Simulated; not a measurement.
Crystal: CaGe2.

```xyz
3
Lattice="1.9877 1.1476 5.2476 -1.9877 1.1476 5.2476 0.0000 -2.2952 5.2476" Properties=species:S:1:pos:R:3 pbc="T T T"
Ge    0.0000    0.0000    3.1718
Ge    0.0000    0.0000   12.5710
Ca    0.0000    0.0000    0.0000
```

The cell comes from a database or a generator and needn't be the stable form of this composition.

- Program: an electronic-structure code
- Task: single point
- Functional: PBE
- Potentials or basis: all-electron LAPW, scalar-relativistic
- Cutoff: 288 eV (chosen from the basis error)
- Basis error allowed: 0.001 eV/atom
- k mesh: 8 × 8 × 8
- Occupations: fermi-dirac, width 0.05 eV
- Spin: no spin polarisation

On this cell: pressure 1.3 GPa; largest force 0.175 eV/Å; band gap on the k mesh none (metal or under the smearing width).

The same run follows on a disturbed copy (atoms moved at random, drawn with an rms of 0.05 Å):

```
Ge Ca
1.0
     1.98769    1.14759    5.24761
    -1.98769    1.14759    5.24761
     0.00000   -2.29518    5.24761
Ge Ca
2 1
Direct
  0.19974 0.21388 0.18977
  0.79765 0.80482 0.80045
  0.00175 0.00168 0.99989
```

**Question.** What changes?

**Answer.** The energy (extrapolated to zero smearing) moves by +7.1 meV/atom; pressure 1.6 GPa; largest force 0.583 eV/Å; band gap on the k mesh none (metal or under the smearing width).

Forces in eV/Å, atoms in the order of the input:
```
Ge   0.137 -0.293  0.485
Ge  -0.091  0.260 -0.483
Ca  -0.047  0.033 -0.002
```

Stress tensor (GPa, compression positive):
```
 2.01 -0.18  0.15
-0.18  1.09 -0.37
 0.15 -0.37  1.76
```

Of two timed runs behind this (PBE single point; inputs of 3 atoms), the shorter took 43 s of wall time and the longer 5.1 min, on 2 threads of Arm Neoverse N1. Launch command: `dft run input.yaml --threads 2 --pin off --max-ram 6144MiB --backend cpu --events-out ev --progress --plain --runs-dir out`. The hosts were shared with other jobs. The program was a development build.
